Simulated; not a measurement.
# NbN (P6_3/mmc): one cell, many starting occupations (series 2), part 2 of 2

How far apart do the states of NbN (P6_3/mmc) lie when only the starting occupations change? Cell and atoms stay fixed.

DFT PBE without U, plane waves, PAW.

## 5. Random orbitals: fully mixed, one electron more

input.yaml

```yaml
crystal:
  lattice:
    - [2.9670017, 0.0, 0.0]
    - [-2.9670017, 5.1389977, 0.0]
    - [0.0, 0.0, 5.53800106]
  atoms:
    - { symbol: Nb, position: [0.3333333333, 0.3333333334, 0.25], spin: 3.0 }
    - { symbol: Nb, position: [0.6666666667, 0.1666666666, 0.75], spin: 3.0 }
    - { symbol: "N", position: [0.0, 0.0, 0.0] }
    - { symbol: "N", position: [0.0, 0.0, 0.5] }
    - { symbol: Nb, position: [0.3333333333, 0.8333333333, 0.25], spin: -3.0 }
    - { symbol: Nb, position: [0.6666666667, 0.6666666666, 0.75], spin: -3.0 }
    - { symbol: "N", position: [0.0, 0.5, 0.0] }
    - { symbol: "N", position: [0.0, 0.5, 0.5] }
basis:
  ecutwfc: 420
  ecutrho_ratio: 4
kpoints:
  mp_grid: { grid: [7, 7, 4] }
hamiltonian:
  xc: pbe
  hubbard:
    sites:
      - { site: 0, l: d, u_eff: 0.0, starting_ns: [{ spin: up, occupation_matrix: s0up }, { spin: down, occupation_matrix: s0down }] }
      - { site: 1, l: d, u_eff: 0.0, starting_ns: [{ spin: up, occupation_matrix: s1up }, { spin: down, occupation_matrix: s1down }] }
      - { site: 4, l: d, u_eff: 0.0, starting_ns: [{ spin: up, occupation_matrix: s4up }, { spin: down, occupation_matrix: s4down }] }
      - { site: 5, l: d, u_eff: 0.0, starting_ns: [{ spin: up, occupation_matrix: s5up }, { spin: down, occupation_matrix: s5down }] }
    occupation_matrices:
      s0up:
        matrix:
          - [0.61755, 0.25571, 0.25419, -0.03687, -0.2815]
          - [0.25571, 0.56668, -0.17989, 0.3489, -0.0317]
          - [0.25419, -0.17989, 0.78658, 0.01988, 0.20794]
          - [-0.03687, 0.3489, 0.01988, 0.48963, 0.31955]
          - [-0.2815, -0.0317, 0.20794, 0.31955, 0.48956]
      s0down:
        matrix:
          - [0.02, 0.0, 0.0, 0.0, 0.0]
          - [0.0, 0.02, 0.0, 0.0, 0.0]
          - [0.0, 0.0, 0.02, 0.0, 0.0]
          - [0.0, 0.0, 0.0, 0.02, 0.0]
          - [0.0, 0.0, 0.0, 0.0, 0.02]
      s1up:
        matrix:
          - [0.61755, 0.25571, 0.25419, -0.03687, -0.2815]
          - [0.25571, 0.56668, -0.17989, 0.3489, -0.0317]
          - [0.25419, -0.17989, 0.78658, 0.01988, 0.20794]
          - [-0.03687, 0.3489, 0.01988, 0.48963, 0.31955]
          - [-0.2815, -0.0317, 0.20794, 0.31955, 0.48956]
      s1down:
        matrix:
          - [0.02, 0.0, 0.0, 0.0, 0.0]
          - [0.0, 0.02, 0.0, 0.0, 0.0]
          - [0.0, 0.0, 0.02, 0.0, 0.0]
          - [0.0, 0.0, 0.0, 0.02, 0.0]
          - [0.0, 0.0, 0.0, 0.0, 0.02]
      s4up:
        matrix:
          - [0.02, 0.0, 0.0, 0.0, 0.0]
          - [0.0, 0.02, 0.0, 0.0, 0.0]
          - [0.0, 0.0, 0.02, 0.0, 0.0]
          - [0.0, 0.0, 0.0, 0.02, 0.0]
          - [0.0, 0.0, 0.0, 0.0, 0.02]
      s4down:
        matrix:
          - [0.61755, 0.25571, 0.25419, -0.03687, -0.2815]
          - [0.25571, 0.56668, -0.17989, 0.3489, -0.0317]
          - [0.25419, -0.17989, 0.78658, 0.01988, 0.20794]
          - [-0.03687, 0.3489, 0.01988, 0.48963, 0.31955]
          - [-0.2815, -0.0317, 0.20794, 0.31955, 0.48956]
      s5up:
        matrix:
          - [0.02, 0.0, 0.0, 0.0, 0.0]
          - [0.0, 0.02, 0.0, 0.0, 0.0]
          - [0.0, 0.0, 0.02, 0.0, 0.0]
          - [0.0, 0.0, 0.0, 0.02, 0.0]
          - [0.0, 0.0, 0.0, 0.0, 0.02]
      s5down:
        matrix:
          - [0.61755, 0.25571, 0.25419, -0.03687, -0.2815]
          - [0.25571, 0.56668, -0.17989, 0.3489, -0.0317]
          - [0.25419, -0.17989, 0.78658, 0.01988, 0.20794]
          - [-0.03687, 0.3489, 0.01988, 0.48963, 0.31955]
          - [-0.2815, -0.0317, 0.20794, 0.31955, 0.48956]
    ns_hold: { iters: 5 }
scf:
  occupations: { method: gaussian, width: 0.05 }
  lower_state_search: "off"
  max_iter: 150
output:
  forces: true
  stress: true
  eigenvalues: true
  populations: true
  hubbard:
    sites:
      - { site: 0, l: d }
      - { site: 1, l: d }
      - { site: 4, l: d }
      - { site: 5, l: d }
magnetization:
  spin_polarized: true
```

The typed matrices are held for 5 cycles.

The run is started by

```bash
dft run input.yaml --threads 4 --pin off --max-ram 6144MiB --backend cpu --events-out ev --progress --plain --runs-dir out
```

The log of the run (excerpt; [...] marks lines left out):

```text
Warning: crystal.symmetry: narrowed to the stabiliser of the occupation matrices — unitary ops 8 → 2, anti-unitary 8 → 2; lowered by the specified shells (site 0, l: d), (site 1, l: d), (site 4, l: d), (site 5, l: d); largest admitted image defect 4.4e-16, smallest excluded 6.4e-1 — at a [...]
Warning: RAYON_NUM_THREADS=4 ignored (pool sized by the plan → 4); use --threads N
Nb: projections on atomic orbitals take those of the free atom [Ar 3d10] 4s2 4p6 4d4 5s1, of charge +0.00 (hamiltonian.pseudopotentials.projection_atoms); the dataset's partial waves leave at most 4.9e-6 of an orbital's norm unspanned inside its sphere
N: projections on atomic orbitals take those of the free atom [He] 2s2 2p3, of charge +0.00 (hamiltonian.pseudopotentials.projection_atoms); the dataset's partial waves leave at most 9.3e-9 of an orbital's norm unspanned inside its sphere
[...]
Pseudopotentials: kind: paw
Pseudopotential: Nb, paw, valence charge 13, recommended cutoff 420 eV (normal), Nb.paw
[...]
WARN: the translation (0, 0.5, 0) carries every atom to within crystal.symmetry.tolerance of an atom of its element with the starting moment reversed, but both spin channels are solved: site 0 translated lies 7.07e-11 (fractional; 2.57e-10 Å) from site 4 (counted from 0 in this solve's [...]
WARN: the starting moments were not kept: the SCF closed with an absolute magnetisation of 9.2e-6 μB, where they sum to 12 μB in size (4 sites). That is at most 0.1 of that sum. Measured as dr2_m measures the in/out step, that magnetisation stands 5.6e-12 eV from none, at or under the [...]
WARN: hamiltonian.hubbard: on 4 of 8 specified blocks the occupation matrix of this SCF's result fails the test of the specified filling. At site 0 ↑ (sites count from 0 in the list of atoms of the cell that this SCF solves) the least filled combination of the orbitals specified full has [...]
  specified occupation → Nb4 d_4D up: matrix, ‖Δ‖_F = 0.8604, Tr Δ = -1.8804, displaced = 0.9402, d_λ = 0.8604; orbital distance = 0.0000
  specified occupation → Nb4 d_4D dn: matrix, ‖Δ‖_F = 1.1628, Tr Δ = +0.9696, displaced = 1.2722, d_λ = 0.9667; orbital distance = 1.6628
  Nb5 d_4D: site group D3h (-6m2); on the run's cell C2v (mm2)
  Nb5 d_4D up     Tr n = 1.9804  λ = 0.299 0.299 0.444 0.446 0.493  [2× xz 0.50 E''(1.00)/A2(0.50) | 2× xy 0.50 E'(1.00)/A1(0.50) | z2 1.00 A1'(1.00)/A1(1.00)]
  Nb5 d_4D dn     Tr n = 1.9804  λ = 0.299 0.299 0.444 0.446 0.493  [2× xz 0.50 E''(1.00)/A2(0.50) | 2× xy 0.50 E'(1.00)/A1(0.50) | z2 1.00 A1'(1.00)/A1(1.00)]
  specified occupation → Nb5 d_4D up: matrix, ‖Δ‖_F = 0.8604, Tr Δ = -1.8804, displaced = 0.9402, d_λ = 0.8604; orbital distance = 0.0000
  specified occupation → Nb5 d_4D dn: matrix, ‖Δ‖_F = 1.1628, Tr Δ = +0.9696, displaced = 1.2722, d_λ = 0.9667; orbital distance = 1.6628
  Tr n, λ and their labels are of the run-group-symmetrised matrices; stabiliser: 32 of 32 elements of G0×{1,Θ} (closed), max defect 1.6e-6 at τ = 4.2e-3
```

It took 28 s on 4 threads of Arm Neoverse V2, shared host; peak memory 1 GiB.

It ends with no gap, pressure 5.3 GPa, no moment over 0.05 μB in any sphere, largest force component 0.00 eV/Å, 2 symmetry operations imposed. The program reports that the typed filling wasn't kept.

How the shells are filled (orbitals counted by the eigenvalues of the occupation matrices):

| shell | channel | electrons | over 0.8 | 0.2 to 0.8 | under 0.2 |
| --- | --- | --- | --- | --- | --- |
| Nb 4d (atom 1) | up | 1.98 | 0 | 5 | 0 |
| Nb 4d (atom 1) | down | 1.98 | 0 | 5 | 0 |

## 6. Random orbitals: drawn by pairs, second filling

input.yaml

```yaml
crystal:
  lattice:
    - [2.9670017, 0.0, 0.0]
    - [-2.9670017, 5.1389977, 0.0]
    - [0.0, 0.0, 5.53800106]
  atoms:
    - { symbol: Nb, position: [0.3333333333, 0.3333333334, 0.25], spin: 0.3 }
    - { symbol: Nb, position: [0.6666666667, 0.1666666666, 0.75], spin: 0.3 }
    - { symbol: "N", position: [0.0, 0.0, 0.0] }
    - { symbol: "N", position: [0.0, 0.0, 0.5] }
    - { symbol: Nb, position: [0.3333333333, 0.8333333333, 0.25], spin: -0.3 }
    - { symbol: Nb, position: [0.6666666667, 0.6666666666, 0.75], spin: -0.3 }
    - { symbol: "N", position: [0.0, 0.5, 0.0] }
    - { symbol: "N", position: [0.0, 0.5, 0.5] }
basis:
  ecutwfc: 420
  ecutrho_ratio: 4
kpoints:
  mp_grid: { grid: [7, 7, 4] }
hamiltonian:
  xc: pbe
  hubbard:
    sites:
      - { site: 0, l: d, u_eff: 0.0, starting_ns: [{ spin: up, occupation_matrix: s0up }, { spin: down, occupation_matrix: s0down }] }
      - { site: 1, l: d, u_eff: 0.0, starting_ns: [{ spin: up, occupation_matrix: s1up }, { spin: down, occupation_matrix: s1down }] }
      - { site: 4, l: d, u_eff: 0.0, starting_ns: [{ spin: up, occupation_matrix: s4up }, { spin: down, occupation_matrix: s4down }] }
      - { site: 5, l: d, u_eff: 0.0, starting_ns: [{ spin: up, occupation_matrix: s5up }, { spin: down, occupation_matrix: s5down }] }
    occupation_matrices:
      s0up:
        matrix:
          - [0.02, 0.0, 0.0, 0.0, 0.0]
          - [0.0, 0.02, 0.0, 0.0, 0.0]
          - [0.0, 0.0, 0.02, 0.0, 0.0]
          - [0.0, 0.0, 0.0, 0.97, 0.0]
          - [0.0, 0.0, 0.0, 0.0, 0.02]
      s0down:
        matrix:
          - [0.495, 0.475, 0.0, 0.0, 0.0]
          - [0.475, 0.495, 0.0, 0.0, 0.0]
          - [0.0, 0.0, 0.02, 0.0, 0.0]
          - [0.0, 0.0, 0.0, 0.02, 0.0]
          - [0.0, 0.0, 0.0, 0.0, 0.02]
      s1up:
        matrix:
          - [0.02, 0.0, 0.0, 0.0, 0.0]
          - [0.0, 0.02, 0.0, 0.0, 0.0]
          - [0.0, 0.0, 0.02, 0.0, 0.0]
          - [0.0, 0.0, 0.0, 0.97, 0.0]
          - [0.0, 0.0, 0.0, 0.0, 0.02]
      s1down:
        matrix:
          - [0.495, 0.475, 0.0, 0.0, 0.0]
          - [0.475, 0.495, 0.0, 0.0, 0.0]
          - [0.0, 0.0, 0.02, 0.0, 0.0]
          - [0.0, 0.0, 0.0, 0.02, 0.0]
          - [0.0, 0.0, 0.0, 0.0, 0.02]
      s4up:
        matrix:
          - [0.495, 0.475, 0.0, 0.0, 0.0]
          - [0.475, 0.495, 0.0, 0.0, 0.0]
          - [0.0, 0.0, 0.02, 0.0, 0.0]
          - [0.0, 0.0, 0.0, 0.02, 0.0]
          - [0.0, 0.0, 0.0, 0.0, 0.02]
      s4down:
        matrix:
          - [0.02, 0.0, 0.0, 0.0, 0.0]
          - [0.0, 0.02, 0.0, 0.0, 0.0]
          - [0.0, 0.0, 0.02, 0.0, 0.0]
          - [0.0, 0.0, 0.0, 0.97, 0.0]
          - [0.0, 0.0, 0.0, 0.0, 0.02]
      s5up:
        matrix:
          - [0.495, 0.475, 0.0, 0.0, 0.0]
          - [0.475, 0.495, 0.0, 0.0, 0.0]
          - [0.0, 0.0, 0.02, 0.0, 0.0]
          - [0.0, 0.0, 0.0, 0.02, 0.0]
          - [0.0, 0.0, 0.0, 0.0, 0.02]
      s5down:
        matrix:
          - [0.02, 0.0, 0.0, 0.0, 0.0]
          - [0.0, 0.02, 0.0, 0.0, 0.0]
          - [0.0, 0.0, 0.02, 0.0, 0.0]
          - [0.0, 0.0, 0.0, 0.97, 0.0]
          - [0.0, 0.0, 0.0, 0.0, 0.02]
    ns_hold: { iters: 12 }
scf:
  occupations: { method: gaussian, width: 0.05 }
  lower_state_search: "off"
  max_iter: 150
output:
  forces: true
  stress: true
  eigenvalues: true
  populations: true
  hubbard:
    sites:
      - { site: 0, l: d }
      - { site: 1, l: d }
      - { site: 4, l: d }
      - { site: 5, l: d }
magnetization:
  spin_polarized: true
```

The typed matrices put 0.97 on the chosen orbitals and 0.02 on the others, and are held for 12 cycles.

The run is started by

```bash
dft run input.yaml --threads 4 --pin off --max-ram 6144MiB --backend cpu --events-out ev --progress --plain --runs-dir out
```

The log of the run (excerpt; [...] marks lines left out):

```text
Warning: crystal.symmetry: narrowed to the stabiliser of the occupation matrices — unitary ops 8 → 4, anti-unitary 8 → 4; lowered by the specified shells (site 0, l: d), (site 1, l: d), (site 4, l: d), (site 5, l: d); largest admitted image defect 4.4e-16, smallest excluded 9.5e-1 — at a [...]
Warning: RAYON_NUM_THREADS=4 ignored (pool sized by the plan → 4); use --threads N
Nb: projections on atomic orbitals take those of the free atom [Ar 3d10] 4s2 4p6 4d4 5s1, of charge +0.00 (hamiltonian.pseudopotentials.projection_atoms); the dataset's partial waves leave at most 4.9e-6 of an orbital's norm unspanned inside its sphere
N: projections on atomic orbitals take those of the free atom [He] 2s2 2p3, of charge +0.00 (hamiltonian.pseudopotentials.projection_atoms); the dataset's partial waves leave at most 9.3e-9 of an orbital's norm unspanned inside its sphere
[...]
[... 2 set-up lines as earlier in the session ...]
[...]
WARN: the translation (0, 0.5, 0) carries every atom to within crystal.symmetry.tolerance of an atom of its element with the starting moment reversed, but both spin channels are solved: site 0 translated lies 7.07e-11 (fractional; 2.57e-10 Å) from site 4 (counted from 0 in this solve's [...]
WARN: the starting moments were not kept: the SCF closed with an absolute magnetisation of 2.4e-6 μB, where they sum to 1.2 μB in size (4 sites). That is at most 0.1 of that sum. Measured as dr2_m measures the in/out step, that magnetisation stands 4.0e-13 eV from none, at or under the [...]
WARN: hamiltonian.hubbard: on 8 of 8 specified blocks the occupation matrix of this SCF's result fails the test of the specified filling. At site 0 ↑ (sites count from 0 in the list of atoms of the cell that this SCF solves) the least filled combination of the orbitals specified full has [...]
  specified occupation → Nb4 d_4D up: matrix, ‖Δ‖_F = 0.9637, Tr Δ = -0.9304, displaced = 1.0492, d_λ = 0.8629; orbital distance = 1.0000
  specified occupation → Nb4 d_4D dn: matrix, ‖Δ‖_F = 0.9124, Tr Δ = -0.9304, displaced = 0.9888, d_λ = 0.8629; orbital distance = 1.4142
  Nb5 d_4D: site group D3h (-6m2); on the run's cell C2v (mm2)
  Nb5 d_4D up     Tr n = 1.9804  λ = 0.299 0.299 0.444 0.446 0.493  [2× xz 0.50 E''(1.00)/A2(0.50) | 2× xy 0.50 E'(1.00)/A1(0.50) | z2 1.00 A1'(1.00)/A1(1.00)]
  Nb5 d_4D dn     Tr n = 1.9804  λ = 0.299 0.299 0.444 0.446 0.493  [2× xz 0.50 E''(1.00)/A2(0.50) | 2× xy 0.50 E'(1.00)/A1(0.50) | z2 1.00 A1'(1.00)/A1(1.00)]
  specified occupation → Nb5 d_4D up: matrix, ‖Δ‖_F = 0.9637, Tr Δ = -0.9304, displaced = 1.0492, d_λ = 0.8629; orbital distance = 1.0000
  specified occupation → Nb5 d_4D dn: matrix, ‖Δ‖_F = 0.9124, Tr Δ = -0.9304, displaced = 0.9888, d_λ = 0.8629; orbital distance = 1.4142
  Tr n, λ and their labels are of the run-group-symmetrised matrices; stabiliser: 32 of 32 elements of G0×{1,Θ} (closed), max defect 4.4e-7 at τ = 4.2e-3
```

It took 34 s on 4 threads of Arm Neoverse V2, shared host; peak memory 0.78 GiB.

Result: no gap, pressure 5.3 GPa, no moment over 0.05 μB in any sphere, largest force component 0.00 eV/Å, 4 symmetry operations imposed. The program reports that the typed filling wasn't kept.

How the shells are filled (orbitals counted by the eigenvalues of the occupation matrices):

| shell | channel | electrons | over 0.8 | 0.2 to 0.8 | under 0.2 |
| --- | --- | --- | --- | --- | --- |
| Nb 4d (atom 1) | up | 1.98 | 0 | 5 | 0 |
| Nb 4d (atom 1) | down | 1.98 | 0 | 5 | 0 |

## 7. Results

The summary covers parts 1 to 2.

Energies count from the lowest free state and have the smearing extrapolated to zero.

| start | energy (meV/atom) | gap (eV) | pressure (GPa) | largest moment (μB) | SCF cycles | time |
| --- | --- | --- | --- | --- | --- | --- |
| random orbitals: fully mixed, one electron more | 0.0 | metal | 5.3 | 0.00 | 17 | 28 s |
| from atoms, default search (earlier series) | 0.0 | metal | 5.3 | 0.00 | 10 | 18 s |
| random orbitals: drawn by pairs, second filling | 0.0 | metal | 5.3 | 0.00 | 30 | 34 s |
| random orbitals: single harmonics, first filling | 0.0 | metal | 5.3 | 0.00 | 21 | 17 s |
| random orbitals: fully mixed, first filling | 0.0 | metal | 5.3 | 0.00 | 35 | 1.9 min |
| random orbitals: single harmonics, second filling | 0.0 | metal | 5.3 | 0.00 | 31 | 47 s |

The 6 free runs end within about 1 meV/atom of each other. The run with the program's default settings reaches the lowest one found. The lowest state found need not be the ground state, and the geometry wasn't relaxed for any of them.
